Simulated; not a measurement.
Crystal: CuNiAu.

```xyz
3
Lattice="2.7458 0.0000 0.0000 -1.3729 2.3780 0.0000 0.0000 0.0000 6.3410" Properties=species:S:1:pos:R:3 pbc="T T T"
Au    0.0000    1.5853    6.3274
Cu    0.0000    0.0000    2.2252
Ni    1.3729    0.7927    4.1294
```

The cell comes from a database or a generator and needn't be the stable form of this composition.

Base run:

* Program: an electronic-structure code
* Functional: PBE
* Potentials or basis: all-electron LAPW, scalar-relativistic
* Cutoff: 292 eV
* Density cutoff: 1167 eV
* Basis error allowed: 0.002 eV/atom
* k mesh: 11 × 11 × 4
* Occupations: fermi-dirac, width 0.05 eV
* Spin: collinear spin, ferromagnetic start
* Starting moments: [0.0, 0.6, 1.0] μB

Its results: pressure 1.1 GPa; net moment 0.00 μB per cell; largest force 0.032 eV/Å.

Question: After a change of settings the same cell gave: pressure -12.6 GPa; net moment 0.00 μB per cell; largest force 0.052 eV/Å. Which change was it?
A. functional from PBE to PBEsol; basis error allowed from 0.002 eV/atom to 0.001 eV/atom
B. functional from PBE to PBEsol
C. functional from PBE to r2SCAN
D. functional from PBE to LDA

Answer: D.

LDA binds more tightly than PBE, so the same cell stands under less pressure.

Not every run made on this cell is shown here.

Wall-clock times with 3 atoms in the input: LDA band structure, 20 s; PBEsol band structure, 21 s; PBE band structure, 21 s; r2SCAN band structure, 36 s; PBEsol single point, 86 s. They ran on 4 threads of AMD EPYC 9R45 (Zen 5) or Arm Neoverse V1. Each time covers all that its run computed. The hosts were shared with other jobs. The program was a development build.
